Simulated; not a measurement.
# SrCrO3: magnetic order and moments

The task, for SrCrO3: find which magnetic order is lowest.

Computed with an electronic-structure code (DFT PBE, scalar-relativistic, plane waves, PAW for the base; runs at other levels say so in their headings and inputs, unless a step's input says otherwise).

**1. The starting structure**

The structure is cubic, space group Pm-3m (No. 221). Conventional cell: a = 3.893 Å, b = 3.893 Å, c = 3.893 Å, α = 90.00°, β = 90.00°, γ = 90.00°. Sr (site symmetry m-3m) is surrounded by 12 O at 2.75 Å. Around Cr (site symmetry m-3m) lie 6 O at 1.95 Å. O (site symmetry 4/mmm) is surrounded by 2 Cr at 1.95 Å and 4 Sr at 2.75 Å.

As a file:

```
Sr Cr O
1.0
     3.89320    0.00000    0.00000
     0.00000    3.89320    0.00000
     0.00000    0.00000    3.89320
Sr Cr O
1 1 3
Direct
  0.50000 0.50000 0.50000
  0.00000 0.00000 0.00000
  0.50000 0.00000 0.00000
  0.00000 0.50000 0.00000
  0.00000 0.00000 0.50000
```

The structure comes from the Materials Project (structure only); it is used as listed.

**2. The base input**

input.yaml reads:

```yaml
crystal:
  lattice:
    - [3.893204, 0.0, 0.0]
    - [0.0, 3.893204, 0.0]
    - [0.0, 0.0, 3.893204]
  atoms:
    - { symbol: Sr, position: [0.5, 0.5, 0.5] }
    - { symbol: Cr, position: [0.0, 0.0, 0.0], spin: 1.78 }
    - { symbol: O, position: [0.5, 0.0, 0.0] }
    - { symbol: O, position: [0.0, 0.5, 0.0] }
    - { symbol: O, position: [0.0, 0.0, 0.5] }
basis:
  ecutwfc: 420
kpoints:
  mp_grid: { grid: [10, 10, 10] }
hamiltonian:
  xc: pbe
scf:
  occupations: { method: gaussian, width: 0.1 }
output:
  forces: true
  stress: true
  eigenvalues: true
  populations: true
magnetization:
  spin_polarized: true
```

It was run beforehand and gave: -1725.7328 eV/atom at zero smearing, pressure -6.08 GPa, largest force 0.000 eV/Å, no gap on the mesh, site moments Cr +1.62 μB, in 12 SCF cycles and 18 s.

**3. Start: ferromagnetic, with U = 7 eV**

input.yaml, as its differences from that of step 2:

```diff
@@ -7,3 +7,3 @@
     - { symbol: Sr, position: [0.5, 0.5, 0.5] }
-    - { symbol: Cr, position: [0.0, 0.0, 0.0], spin: 1.78 }
+    - { symbol: Cr, position: [0.0, 0.0, 0.0], spin: 3.0 }
     - { symbol: O, position: [0.5, 0.0, 0.0] }
@@ -17,4 +17,5 @@
   xc: pbe
+  hubbard: { sites: [{ species: Cr, l: d, u_eff: 7.0 }] }
 scf:
-  occupations: { method: gaussian, width: 0.1 }
+  occupations: { method: gaussian, width: 0.05 }
 output:
```

Started as:

```bash
$ dft run input.yaml --threads 1 --pin off --max-ram 2560MiB --backend cpu --events-out ev --progress --plain --runs-dir out
```

The program printed:

```text
Warning: RAYON_NUM_THREADS=1 ignored (pool sized by the plan → 1); use --threads N
Sr: projections on atomic orbitals take those of the free atom [Ar 3d10] 4s2 4p6 5s2, of charge +0.00 (hamiltonian.pseudopotentials.projection_atoms); the dataset's partial waves leave at most 2.8e-6 of an orbital's norm unspanned inside its sphere
Cr: projections on atomic orbitals take those of the free atom [Ne] 3s2 3p6 3d5 4s1, of charge +0.00 (hamiltonian.pseudopotentials.projection_atoms); the dataset's partial waves leave at most 7.0e-7 of an orbital's norm unspanned inside its sphere
O: projections on atomic orbitals take those of the free atom [He] 2s2 2p4, of charge +0.00 (hamiltonian.pseudopotentials.projection_atoms); the dataset's partial waves leave at most 1.9e-8 of an orbital's norm unspanned inside its sphere
Engine: dft, aarch64-unknown-linux-gnu
Pseudopotentials: kind: paw
Pseudopotential: Sr, paw, valence charge 10, recommended cutoff 420 eV (normal), Sr.paw
Pseudopotential: Cr, paw, valence charge 14, recommended cutoff 420 eV (normal), Cr.paw
Pseudopotential: O, paw, valence charge 6, recommended cutoff 420 eV (normal), O.paw
Functional definition: PBE
  parameter kappa = 0.804
  parameter beta = 0.06672455060314922
  exchange = pbe_x(kappa = kappa, mu = beta*pi^2/3)
  correlation = pbe_c(beta = beta)
Crystal: 5 atoms, lattice volume = 59.009 Å³
Basis set: ecut = 420 eV, 1189 PW (Γ), exchange–correlation on 54×54×54 points (8 copies of the dense FFT grid, shifted against one another)
Bands: 28, of which v1, the nominal top of the filled ones, is band 21 counted from 1 (20 counted from 0)
Symmetry: 48 space group operations
Space group: Pm-3m (ITA 221), of the structure as read, at distance tolerance 3.9e-5 Å
Magnetic group: BNS 221.92 (UNI 1594), of the structure as read, at distance tolerance 3.9e-5 Å
k-points: 56 of 1000
Non-local potential: Sr, projectors of the file, l = 0: 3, l = 1: 2, l = 2: 2
Non-local potential: Cr, projectors of the file, l = 0: 3, l = 1: 2, l = 2: 3, l = 3: 1
Non-local potential: O, projectors of the file, l = 0: 2, l = 1: 2, l = 2: 1
PAW form: soft (Blöchl's): semilocal exchange-correlation on the pseudo side does not see the compensation charge
PAW one-centre angular grid: Sr, 110 points (default); XC on 64 Gauss nodes
PAW one-centre angular grid: Cr, 590 points (default); XC on 64 Gauss nodes
PAW one-centre angular grid: O, 110 points (default); XC on 64 Gauss nodes
Initial density: superposition of atomic densities (chi_scale 0.1, normalization cell, long waves kept (reshape's long-wave potential 0.00 eV rms))
Starting moments: Σ|m| = 3 μB on 1 of 5 sites
Initial wavefunctions: pseudopotential atomic-orbital guess
Functional: x = pbe(κ = 0.804, μ = 0.2195149727645171), c = pbe(β = 0.06672455060314922)
SCF iter   1: F=—  HF=-8622.735663 eV  |F-HF|=—  |Δ(HF+E_count)|=         —  Δρ=7.41e-2 (↑7.41e-2 ↓3.66e-2)  dr2=6.35e0  dr2_m=7.84e-1  M=2.000 μB ∫|m|=3.012 μB  β_m=0.30  ethr=3.10e-3  ⟨swp⟩=7.7  Hψ=15607  notcnv=0
preconditioner: auto → Kerker (q_TF=auto, 2.578 Å⁻¹)  [metal: Δε(μ)=0.011 eV  Ē_g=13.616 eV  σ=0.050 eV  W_gap=0.13  n_scr=18 (ndim 8)  ℏωp=27.3 eV  f_vac=0.000  D(μ)=4.32/eV (n_scr^D=56)]
spin=Collinear: Kerker preconditioning applied to the charge; magnetization (m = ρ↑ − ρ↓) channel mixes plain (no charge-response kernel on spin).
SCF iter   2: F=—  HF=-8622.691516 eV  |F-HF|=—  |Δ(HF+E_count)|=   4.41e-2  Δρ=4.00e-2 (↑4.00e-2 ↓2.67e-2)  dr2=2.30e0  dr2_m=2.81e-1  M=2.000 μB ∫|m|=3.277 μB  β_m=0.30  ethr=3.10e-3  ⟨swp⟩=2.5  Hψ=6433  notcnv=0  defer=177
SCF iter   3: F=—  HF=-8622.685331 eV  |F-HF|=—  |Δ(HF+E_count)|=   6.19e-3  Δρ=2.62e-2 (↑2.62e-2 ↓1.89e-2)  dr2=5.42e-1  dr2_m=1.65e-1  M=2.000 μB ∫|m|=3.622 μB  β_m=1.00  ethr=3.10e-3  ⟨swp⟩=3.0  Hψ=6261  notcnv=0  defer=202
SCF iter   4: F=—  HF=-8622.860219 eV  |F-HF|=—  |Δ(HF+E_count)|=   1.75e-1  Δρ=2.35e-2 (↑2.35e-2 ↓1.08e-2)  dr2=7.48e-1  dr2_m=3.70e-2  M=2.000 μB ∫|m|=3.465 μB  β_m=0.30  ethr=1.29e-3  ⟨swp⟩=3.0  Hψ=6535  notcnv=0  defer=217
SCF iter   5: F=—  HF=-8622.983979 eV  |F-HF|=—  |Δ(HF+E_count)|=   1.24e-1  Δρ=3.52e-2 (↑3.52e-2 ↓8.45e-3)  dr2=1.01e0  dr2_m=1.18e-1  M=2.004 μB ∫|m|=4.054 μB  β_m=1.00  ethr=1.29e-3  ⟨swp⟩=2.9  Hψ=6438  notcnv=0  defer=231
SCF iter   6: F=—  HF=-8622.984865 eV  |F-HF|=—  |Δ(HF+E_count)|=   8.86e-4  Δρ=2.39e-2 (↑2.39e-2 ↓3.41e-3)  dr2=2.67e-1  dr2_m=9.07e-2  M=2.000 μB ∫|m|=3.639 μB  β_m=0.30  ethr=1.29e-3  ⟨swp⟩=2.6  Hψ=6962  notcnv=0  defer=235
SCF iter   7: F=—  HF=-8623.032057 eV  |F-HF|=—  |Δ(HF+E_count)|=   4.72e-2  Δρ=5.44e-3 (↑4.99e-3 ↓5.44e-3)  dr2=5.35e-2  dr2_m=2.78e-3  M=2.000 μB ∫|m|=3.883 μB  β_m=1.00  ethr=6.35e-4  ⟨swp⟩=2.5  Hψ=5334  notcnv=0  defer=238
SCF iter   8: F=—  HF=-8623.082392 eV  |F-HF|=—  |Δ(HF+E_count)|=   5.03e-2  Δρ=2.71e-3 (↑2.38e-3 ↓2.71e-3)  dr2=1.21e-2  dr2_m=6.02e-4  M=2.000 μB ∫|m|=3.857 μB  β_m=0.30  ethr=1.27e-4  ⟨swp⟩=1.6  Hψ=3496  notcnv=0  defer=235
SCF iter   9: F=—  HF=-8623.113638 eV  |F-HF|=—  |Δ(HF+E_count)|=   3.12e-2  Δρ=2.49e-3 (↑2.49e-3 ↓1.50e-3)  dr2=3.79e-4  dr2_m=1.90e-3  M=2.000 μB ∫|m|=3.824 μB  β_m=0.30  ethr=2.88e-5  ⟨swp⟩=2.3  Hψ=4333  notcnv=0  defer=235
Mixer restart at iter 9: flushing history
spin-set hold released at iteration 9 (site moments contracting): the magnetisation degrees of freedom join the quasi-Newton model from the next iteration; the mixer history was flushed
SCF iter  10: F=—  HF=-8623.135284 eV  |F-HF|=—  |Δ(HF+E_count)|=   2.16e-2  Δρ=2.83e-3 (↑2.83e-3 ↓1.07e-3)  dr2=7.87e-4  dr2_m=1.90e-3  M=2.000 μB ∫|m|=3.815 μB  β_m=0.51  ethr=9.02e-7  ⟨swp⟩=2.4  Hψ=5190  notcnv=0  defer=235
SCF iter  11: F=—  HF=-8623.174647 eV  |F-HF|=—  |Δ(HF+E_count)|=   3.94e-2  Δρ=2.23e-3 (↑2.23e-3 ↓1.21e-3)  dr2=3.59e-3  dr2_m=6.21e-4  M=2.000 μB ∫|m|=3.807 μB  β_m=0.54  ethr=9.02e-7  ⟨swp⟩=2.9  Hψ=6296  notcnv=0  defer=235
SCF iter  12: F=—  HF=-8623.177063 eV  |F-HF|=—  |Δ(HF+E_count)|=   2.42e-3  Δρ=1.21e-3 (↑1.21e-3 ↓3.32e-4)  dr2=2.77e-4  dr2_m=3.09e-4  M=2.000 μB ∫|m|=3.777 μB  β_m=0.72  ethr=9.02e-7  ⟨swp⟩=2.0  Hψ=6079  notcnv=0  defer=235
SCF iter  13: F=—  HF=-8623.177498 eV  |F-HF|=—  |Δ(HF+E_count)|=   4.35e-4  Δρ=4.74e-4 (↑4.74e-4 ↓2.08e-4)  dr2=4.30e-5  dr2_m=6.15e-5  M=2.000 μB ∫|m|=3.769 μB  β_m=0.86  ethr=6.59e-7  ⟨swp⟩=2.0  Hψ=4969  notcnv=0  defer=235
SCF iter  14: F=—  HF=-8623.177570 eV  |F-HF|=—  |Δ(HF+E_count)|=   7.11e-5  Δρ=1.35e-4 (↑1.35e-4 ↓3.29e-5)  dr2=6.87e-6  dr2_m=3.40e-6  M=2.000 μB ∫|m|=3.762 μB  β_m=0.93  ethr=1.02e-7  ⟨swp⟩=2.0  Hψ=5337  notcnv=0  defer=234
SCF iter  15: F=—  HF=-8623.177570 eV  |F-HF|=—  |Δ(HF+E_count)|=   7.90e-7  Δρ=4.70e-5 (↑4.70e-5 ↓1.99e-5)  dr2=1.28e-6  dr2_m=3.83e-7  M=2.000 μB ∫|m|=3.761 μB  β_m=0.84  ethr=1.64e-8  ⟨swp⟩=1.5  Hψ=3741  notcnv=0  defer=234
SCF iter  16: F=-8623.177570 eV  HF=-8623.177570 eV  |F-HF|=7.10e-8  |Δ(HF+E_count)|=   2.35e-7  Δρ=8.04e-6 (↑8.04e-6 ↓3.24e-6)  dr2=8.56e-8  dr2_m=5.61e-9  M=2.000 μB ∫|m|=3.761 μB  ethr=2.38e-10  ⟨swp⟩=10.2  Hψ=15369  notcnv=0
SCF 1 converged in 16 iterations: F = -8623.177570 eV  dr2 = 8.56e-8
Symmetry: 16 space group operations
k-points: 126 of 1000
Initial density: read from a saved state, or passed on in memory by an earlier SCF of this step, an earlier step, the calling program or the single point that the run made first
Starting moments: Σ|m| = 3 μB on 1 of 5 sites; this step starts from the density that it was given
Initial wavefunctions: those read from a saved state, or passed on in memory by an earlier step or the calling program
iter 1 solved again at ethr=2.04e-10 eV; its pass at ethr=2.38e-6 eV (dr2=8.55e-8 eV) is discarded
SCF iter   1: F=—  HF=-8623.177570 eV  |F-HF|=—  |Δ(HF+E_count)|=         —  Δρ=8.04e-6 (↑8.04e-6 ↓3.24e-6)  dr2=8.55e-8  dr2_m=5.62e-9  M=2.000 μB ∫|m|=3.761 μB  ethr=2.04e-10  ⟨swp⟩=1.0  Hψ=35662  notcnv=0
preconditioner: auto → Kerker (q_TF=auto, 2.578 Å⁻¹)  [metal: Δε(μ)=0.016 eV  Ē_g=13.554 eV  σ=0.050 eV  W_gap=0.18  n_scr=18 (ndim 8)  ℏωp=27.3 eV  f_vac=0.000  D(μ)=4.50/eV (n_scr^D=56)]
spin=Collinear: Kerker preconditioning applied to the charge; magnetization (m = ρ↑ − ρ↓) channel mixes plain (no charge-response kernel on spin).
SCF iter   2: F=—  HF=-8623.177596 eV  |F-HF|=—  |Δ(HF+E_count)|=   2.63e-5  Δρ=5.31e-4 (↑5.31e-4 ↓1.14e-4)  dr2=2.73e-4  dr2_m=2.71e-5  M=2.000 μB ∫|m|=3.763 μB  ethr=2.38e-6  ⟨swp⟩=1.0  Hψ=24493  notcnv=0
SCF iter   3: F=—  HF=-8623.177570 eV  |F-HF|=—  |Δ(HF+E_count)|=   2.62e-5  Δρ=4.23e-5 (↑4.23e-5 ↓1.27e-5)  dr2=1.44e-6  dr2_m=1.87e-7  M=2.000 μB ∫|m|=3.761 μB  ethr=7.85e-7  ⟨swp⟩=1.0  Hψ=15120  notcnv=0
SCF iter   4: F=-8623.177570 eV  HF=-8623.177570 eV  |F-HF|=1.98e-9  |Δ(HF+E_count)|=   1.42e-7  Δρ=1.46e-6 (↑1.46e-6 ↓4.96e-7)  dr2=2.11e-9  dr2_m=1.80e-10  M=2.000 μB ∫|m|=3.761 μB  ethr=2.38e-10  ⟨swp⟩=1.0  Hψ=15120  notcnv=0
an SCF along what the orbitals of the run's state read of its open shells (or to have them read: on a GPU, or by another smearing), with 32 of the crystal's symmetry operations given up (126 k-points in place of 56), reached no lower state that the run goes on to. This is no proof of a minimum
Symmetry: 12 space group operations
k-points: 116 of 1000
iter 1 solved again at ethr=2.04e-10 eV; its pass at ethr=2.38e-6 eV (dr2=8.55e-8 eV) is discarded
SCF iter   1: F=—  HF=-8623.177570 eV  |F-HF|=—  |Δ(HF+E_count)|=         —  Δρ=8.04e-6 (↑8.04e-6 ↓3.24e-6)  dr2=8.55e-8  dr2_m=5.62e-9  M=2.000 μB ∫|m|=3.761 μB  ethr=2.04e-10  ⟨swp⟩=1.0  Hψ=32854  notcnv=0
spin=Collinear: Kerker preconditioning applied to the charge; magnetization (m = ρ↑ − ρ↓) channel mixes plain (no charge-response kernel on spin).
SCF iter   2: F=—  HF=-8623.177564 eV  |F-HF|=—  |Δ(HF+E_count)|=   5.99e-6  Δρ=9.67e-5 (↑9.67e-5 ↓4.15e-5)  dr2=3.63e-6  dr2_m=7.86e-7  M=2.000 μB ∫|m|=3.761 μB  ethr=2.38e-6  ⟨swp⟩=1.0  Hψ=22533  notcnv=0
SCF iter   3: F=—  HF=-8623.177570 eV  |F-HF|=—  |Δ(HF+E_count)|=   5.99e-6  Δρ=2.01e-5 (↑2.01e-5 ↓5.14e-6)  dr2=2.76e-7  dr2_m=3.77e-8  M=2.000 μB ∫|m|=3.761 μB  ethr=1.98e-8  ⟨swp⟩=1.0  Hψ=13920  notcnv=0
SCF iter   4: F=-8623.177570 eV  HF=-8623.177570 eV  |F-HF|=7.67e-9  |Δ(HF+E_count)|=   1.06e-8  Δρ=2.98e-6 (↑2.98e-6 ↓1.14e-6)  dr2=8.72e-9  dr2_m=7.28e-10  M=2.000 μB ∫|m|=3.761 μB  ethr=2.38e-10  ⟨swp⟩=1.0  Hψ=13920  notcnv=0
an SCF along what the orbitals of the run's state read of its open shells (or to have them read: on a GPU, or by another smearing), with 36 of the crystal's symmetry operations given up (116 k-points in place of 56), reached no lower state that the run goes on to. This is no proof of a minimum
SCF converged after 16 iterations
Magnetization: 2.0000 μB (22.0000 up, 20.0000 down)
Absolute magnetization: 3.7608 μB (∫|ρ↑−ρ↓|, with the PAW one-centre terms)
Spin contamination: 0.7434 ħ² per cell (⟨S²⟩ above its minimum at these occupations)
Per-site moments (μB) at R_I (Å): [(0.008253011626693051, 1.135575766438819), (2.327859644188789, 0.802973325), (-0.26764025191713264, 0.802973325), (-0.2676402519171323, 0.802973325), (-0.26764025191713225, 0.802973325)]
Free energy (F): -8623.177570 eV
Harris-Foulkes:  -8623.177570 eV  (|F-HF|=7.10e-8)
Internal energy: -8623.171943 eV  (E = F + TS)
E sigma→0 (E₀):  -8623.174756 eV
Entropy (-TS):   -0.005627 eV (-1.125 meV/atom)
Fermi energy:    9.806818 eV
--- Per-component energies (eV) ---
  E_band       = -289.477017
  E_kinetic    = 1111.172133
  E_local      = -3229.601629  (includes V_loc(G=0)·N_el)
  E_nonlocal   = 424.707160
  E_hartree    = 1208.384550
  E_xc         = -535.012266
  E_vxc        = -623.499652  (∫ρ·V_xc dr)
  E_hubbard    = 4.123422  (on-site DFT+U / exact-exchange correction)
  E_vhub       = -6.579930  (the Hubbard potential's part of the band-sum identity)
  E_paw        = -4361.946043  (= ΣΔE_a)
  E_vpaw       = -382.463294  (= ΣTr[D̂ρ^β])
  E_aug_tail   = 0.007986  (compensation charges beyond the density's cutoff)
  E_ewald      = -3245.007256
  E_smearing   = -0.005627  (= −TS)
  E_closure    = -0.000000  (closes the sum)
  Σ components = -8623.177570   (vs F -8623.177570, Δ=0.00e0)
--- Forces (eV/Å), atoms counted from 1 ---
  atom   1  Sr    -0.00000000     0.00000000     0.00000000
  atom   2  Cr    -0.00000000    -0.00000000     0.00000000
  atom   3  O      0.00000000    -0.00000000    -0.00000000
  atom   4  O      0.00000000    -0.00000000    -0.00000000
  atom   5  O      0.00000000    -0.00000000     0.00000000
  max |Σ_I F_I| component: 9.53e-30 eV/Å
--- Stress (GPa, compression-positive) ---
        5.768144      -0.000000       0.000000
       -0.000000       5.768144       0.000000
        0.000000       0.000000       5.768144
  P = ⅓ Tr σ = 5.7681 GPa (57.681 kbar)
--- Band table (eV; the first three rows and the last of 112) ---
  k-point 0 ↑: bands = ["-62.9588", "-34.2645", "-34.2645", "-34.2645", "-22.7148", "-7.6331", "-6.1806", "-6.1806", "-4.7150", "-4.7150", "-4.7150", "5.5697", "5.5697", "5.5697", "6.5929", "6.5929", "6.5929", "8.9482", "8.9482", "8.9482", "9.6648", "9.6648", "9.6648", "12.0837", "12.0837", "15.4453", "15.4453", "16.1979"]
  k-point 1 ↑: bands = ["-62.9587", "-34.2653", "-34.2644", "-34.2644", "-22.7124", "-7.6322", "-6.2270", "-6.1774", "-4.7119", "-4.7119", "-4.6388", "5.4602", "5.4602", "5.5741", "6.4608", "6.6351", "6.6351", "8.8541", "8.9986", "8.9986", "9.3254", "9.6692", "9.6692", "12.0896", "12.4207", "15.6095", "15.6262", "16.4426"]
  k-point 2 ↑: bands = ["-62.9586", "-34.2675", "-34.2643", "-34.2643", "-22.7062", "-7.6383", "-6.3130", "-6.1689", "-4.7037", "-4.7037", "-4.4663", "5.2293", "5.2293", "5.5858", "6.1314", "6.6865", "6.6865", "8.6254", "8.6800", "9.1067", "9.1067", "9.7121", "9.7121", "12.1030", "13.0586", "16.0647", "16.0959", "17.1172"]
  k-point 55 ↓: bands = ["-60.0030", "-31.3872", "-31.3872", "-31.3872", "-22.6438", "-6.7523", "-6.7523", "-6.7523", "-4.9385", "-4.9385", "-4.9385", "4.4928", "6.3032", "6.3032", "6.6588", "6.6588", "6.6588", "9.5958", "9.5958", "9.5958", "16.1078", "16.1078", "16.1078", "16.9945", "16.9945", "16.9945", "17.6048", "17.6048"]
Occupation matrices written to <dir>
--- Löwdin populations: 5 sites ---
  site symbol       q [e]    m [muB]
     0     Sr      8.2790     0.0348
     1     Cr     12.6528     2.8082
     2      O      6.8972    -0.3071
     3      O      6.8972    -0.3071
     4      O      6.8972    -0.3071
  spilling = 0.008963 (of n_electrons = 42.000000)
```

Wall time 3.8 min (1 thread of Arm Neoverse V1, shared host); peak memory 1.3 GiB.

Read-out: -1724.6350 eV/atom at zero smearing, pressure 5.77 GPa and no gap on the mesh. Site moments in spheres: Cr +2.33, O -0.27 (×3) μB; cell moment 2.00 μB. The log warns that the count of filled bands differs between k-points.

[end of part 1 of 4]
